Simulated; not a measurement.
Bulk crystal (P) after relaxation:

```cif
data_structure
_symmetry_space_group_name_H-M 'Cmce'
_symmetry_Int_Tables_number 64
_cell_length_a 3.3104
_cell_length_b 11.2854
_cell_length_c 4.5578
_cell_angle_alpha 90.000
_cell_angle_beta 90.000
_cell_angle_gamma 90.000
_cell_volume 170.28
loop_
_atom_site_label
_atom_site_type_symbol
_atom_site_symmetry_multiplicity
_atom_site_Wyckoff_symbol
_atom_site_fract_x
_atom_site_fract_y
_atom_site_fract_z
_atom_site_occupancy
P1 P 8 f 0.00000 0.90593 0.91372 1
```

Miller indices refer to the conventional cell of Cmce (No. 64), a = 3.310 Å, b = 11.285 Å, c = 4.558 Å, α = 90.00°, β = 90.00°, γ = 90.00°. The bulk's gap is 0.12 eV.

Consider the (001) slab of 12 planes, 12.9 Å thick with 15 Å of vacuum as cut; outer planes P (top) and P (bottom), all atoms relaxed.

Computed with DFT PBE, scalar-relativistic, plane waves, PAW. Cutoff 420 eV; k points 11×6×1 on the computed 12-atom cell (Γ-centred); Gaussian smearing, width 0.05 eV; no spin polarisation. A dipole correction removes the field between periodic images along c.

The slab's middle planes relax by over 3 % too, so it holds no bulk-like region. Relaxation also shears the slab as a whole, so part of the moves and of the energy gained belongs to the bulk, not to the surface.

Task: Estimate the surface energy (mean of both faces).

Result: 0.61 J/m².

Task: Predict the gap of the slab on the mesh.

Result: None (metal or semimetal).

Task: Estimate the work function.

Result: 5.10 eV.

Task: The top two planes lie 1.492 Å apart in the bulk. How does relaxation change this?

Result: The spacing becomes 1.334 Å (-10.6 %).

Gaps are read on the k points sampled, so a band crossing between them can be missed.

Wall-clock times, where recorded: PBE cell relaxation (4 atoms), 71 s on one thread of Arm Neoverse V2; PBE single point (12 atoms), 96 s on one thread of Intel Xeon Platinum 8259CL (Skylake/Cascade Lake); PBE relaxation (12 atoms), 17 min on one thread of Intel Xeon Platinum 8259CL (Skylake/Cascade Lake). Launch command: `dft run input.yaml --threads 1 --pin off --max-ram 2560MiB --backend cpu --events-out ev --progress --plain --runs-dir out`. Each time covers all that its run computed. The hosts were shared with other jobs. The program was a development build.
